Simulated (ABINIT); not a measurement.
Here is an ABINIT 10.8.3 (patched build) calculation.

The input run.abi:

```
# Pseudopotentials
pp_dirpath "./"
pseudos "Te.GGA_PBE-JTH.xml, Cd.GGA_PBE-JTH.xml"

# Structure
acell 3*1.0 Angstrom
rprim
     0.0000000000     3.2050000000     3.2050000000
     3.2050000000     0.0000000000     3.2050000000
     3.2050000000     3.2050000000     0.0000000000
ntypat 2
znucl 52 48
natom 2
typat 1 2
xred
     0.7500000000     0.7500000000     0.7500000000
     0.0000000000     0.0000000000     0.0000000000
chkprim 0
chksymtnons 0
tolsym 1.0e-6

# Plane-wave basis
ecut 22.0
pawecutdg 44.0
pawxcdev 0

# k points
kptopt 1
ngkpt 7 7 7
nshiftk 1
shiftk 0.0 0.0 0.0

# Exchange and correlation
ixc 11

# Bands and occupations
nband 13
occopt 3
tsmear 0.00183747

# SCF cycle
nstep 100
tolvrs 1.0e-9

# Output
iomode 3
prtwf 0
prtden 0
prteig 0
prtebands 0

# Relaxation
ionmov 2
ntime 60
tolmxf 0.0005
optcell 2
dilatmx 1.08
ecutsm 0.5
strtarget 3*-1.019679e-03 3*0.0
```

Potentials or basis: JTH PAW PBE v2.0.

Launch:

```bash
$ abinit run.abi > log 2>&1
```

**Question.** Predict the band gap on the k mesh.

**Answer.** 1.66 eV, direct.

**Question.** What does it give for the space group after relaxing (to 0.05 Å)?

**Answer.** F-43m (No. 216).

**Question.** Estimate the relaxed cell.

**Answer.** a = 4.156 Å, b = 4.156 Å, c = 4.156 Å, α = 60.00°, β = 60.00°, γ = 60.00°.

The path:
| step | energy change (eV) | largest force (eV/Å) | pressure (GPa) | volume (Å³) |
| --- | --- | --- | --- | --- |
| 1 | 0.0000 | 0.0000 | 4.36 | 65.84 |
| 2 | 0.2133 | 0.0000 | 9.58 | 60.81 |
| 3 | 1.9088 | 0.0000 | 38.85 | 48.19 |
| 4 | 1.2740 | 0.0000 | 28.51 | 51.23 |
| 5 | 1.3599 | 0.0000 | 29.92 | 50.76 |

Caveat: the volume moved by over 15 %; spin-orbit coupling is left out, which moves the levels of the heavy elements; an odd mesh through Γ misses points on the zone boundary, where band edges often lie; the atomic spheres overlap.

Timing: the PBE cell relaxation behind this (2 atoms in its input) took 3.6 min of wall time on one thread of Arm Neoverse V1. The host was shared with other jobs, which can slow a run.
